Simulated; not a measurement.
**BHPb2O4, one structure, two calculations**

Cell: a Materials Project structure (computed, not necessarily an observed phase), atoms as given.

Space group C2/m (No. 12); a = 13.1818, b = 5.8511, c = 7.6311 Å, β = 116.59°.

| site | Wyckoff | site symmetry | x | y | z |
| --- | --- | --- | --- | --- | --- |
| B | 4i | m | 0.3296 | 0.0000 | 0.3383 |
| H | 4i | m | 0.4543 | 0.0000 | 0.6092 |
| Pb5 | 4i | m | 0.0594 | 0.0000 | 0.2608 |
| Pb7 | 4i | m | 0.6519 | 0.0000 | 0.0627 |
| O9 | 4i | m | 0.4096 | 0.0000 | 0.2682 |
| O11 | 4i | m | 0.3680 | 0.0000 | 0.5434 |
| O13 | 4i | m | 0.2156 | 0.0000 | 0.2128 |
| O15 | 4g | 2 | 0.5000 | 0.2471 | 0.0000 |

One atom of each set is listed; the run and its k-mesh use a cell of 16 atoms with edges of 7.21, 7.21, 7.63 Å.

First run. Computed with an electronic-structure code: DFT, PBE, plane waves and PAW, scalar-relativistic, 420 eV cutoff, Γ-centred 4×4×3 k-points, Fermi–Dirac smearing 0.02 eV.

```
site  V_zz (10²¹ V/m²)     η
   B              2.40  0.23
   H              2.33  0.09
 Pb5             -39.6  0.30
 Pb7             -34.5  0.45
  O9              4.93  0.15
 O11              8.24  0.42
 O13              5.53  0.53
 O15             -0.93  0.94
```

Second run. The same atoms and settings, except that spin–orbit coupling is included (fully relativistic PAW files).

Question: Given the first result, estimate the second.

Answer: 

| site | V_zz | η | change of V_zz |
| --- | --- | --- | --- |
| B | 2.39 | 0.22 | -0.01 |
| H | 2.34 | 0.10 | +0.01 |
| Pb5 | -40.6 | 0.31 | -1.03 |
| Pb7 | -35.7 | 0.45 | -1.12 |
| O9 | 4.97 | 0.02 | +0.04 |
| O11 | 8.26 | 0.43 | +0.02 |
| O13 | 5.73 | 0.46 | +0.20 |
| O15 | -1.00 | 0.90 | -0.07 |

The largest change of V_zz is on Pb7, from -34.5 to -35.7. In per cent, |V_zz| changes by 0 on B, 0 on H, +3 on Pb, 0 to +7 on O (all sites that start above 0.5).

Time and hardware: of two timed runs behind this (inputs of 16 atoms), the shorter took 31 s of wall time and the longer 4 min, on one thread of Intel Xeon Platinum 8488C (Sapphire Rapids). Launch command: `dft run input.yaml --threads 1 --pin off --max-ram 2560MiB --backend cpu --events-out ev --progress --plain --runs-dir out`. The hosts were shared, and the program was a development build.
